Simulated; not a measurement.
**Compressing TlPb**

Level of theory: DFT PBE, scalar-relativistic, plane waves, PAW. (420 eV cutoff, 15×15×15 k-mesh, Gaussian smearing of 0.10 eV, no spin polarisation)

The relaxed crystal:

```xyz
2
Lattice="1.7787 1.0269 5.7599 -1.7787 1.0269 5.7599 0.0000 -2.0539 5.7599" Properties=species:S:1:pos:R:3 pbc="T T T"
Tl    0.0000    0.0000    8.6398
Pb    0.0000    0.0000    0.0000
```

Cell and atoms are relaxed at each pressure within the symmetry of the start, at zero temperature, so transitions that lower the symmetry aren't seen. The k-mesh given is that at zero pressure and may differ at others. a, b and c are the lengths of the cell vectors above.

Spin–orbit coupling is left out, which can shift energies with elements as heavy as these.

Pressures computed: -1, 1, 4, 12, 25, 50, 90 GPa.

(1) At which pressure does the cell have a = 5.931, b = 5.931 and c = 5.931 Å?

Results:

(1) About 4 GPa, where V/V0 = 0.911.

Cost: 8 of the runs behind this (inputs of 2 atoms) took 53 s to 1.8 min of wall time each (median 68 s), on one thread (processor not recorded). For example: PBE cell relaxation, 93 s. The program was a development build.
